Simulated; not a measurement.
All numbers below come from an electronic-structure code, DFT PBE, scalar-relativistic, plane waves, PAW. All cells share a 420 eV cutoff and Γ-centred k meshes spaced about 0.3 Å⁻¹ or finer (0.25 for metals, 2π included). No spin polarisation.

Temperature and zero-point effects are left out.

Two forms of YPO4 were relaxed alike.

A. Space group Imma (No. 74), orthorhombic, a = 5.383 Å, b = 7.577 Å, c = 7.259 Å. Y is surrounded by 6 O at 2.27–2.36 Å; P is surrounded by 4 O at 1.54–1.57 Å; around O on its first site lie 1 P at 1.57 Å and 2 Y at 2.36 Å; O on its second site is surrounded by 1 P at 1.54 Å and 1 Y at 2.27 Å.

B. Space group I4_1/amd (No. 141), tetragonal, a = 6.977 Å, c = 6.054 Å. Y has 8 O at 2.34–2.39 Å and 2 P at 3.03 Å; P is surrounded by 4 O at 1.56 Å and 2 Y at 3.03 Å; O is surrounded by 1 P at 1.56 Å and 2 Y at 2.34–2.39 Å.

Question: Which form is favoured at zero pressure, and by what margin per atom?

Answer: B is lower, by 101 meV/atom. A has space group Imma (No. 74), 12.3 Å³/atom and a gap of 4.80 eV on its mesh; B has the zircon type, space group I4_1/amd (No. 141), 12.3 Å³/atom and a gap of 5.89 eV. Counting O atoms around P and Y (those within 1.25 times the shortest such distance or 1.15 times the sum of covalent radii), A has Y 6, P 4 and B has Y 8, P 4. Both come from trial cells of a structure search. B has the structure into which a cell as deposited in COD relaxes.

Kohn–Sham gaps at this level usually fall short of measured ones. With atoms moved at random, B came back. A had no clear such test and can be a saddle point.

Wall time of the runs, where recorded: PBE cell relaxation (4 runs, 12 atoms), 2.2 to 3.9 min each on one thread; PBE phonon run, 34 min on 3 threads. They ran on Arm Neoverse N1. Launch command of the longest: `dft run input.yaml --threads 3 --pin off --max-ram 7680MiB --backend cpu --events-out ev --progress --plain --runs-dir out`. The times give a sense of scale, and aren't a controlled comparison. The hosts were shared with other jobs. The program was a development build.
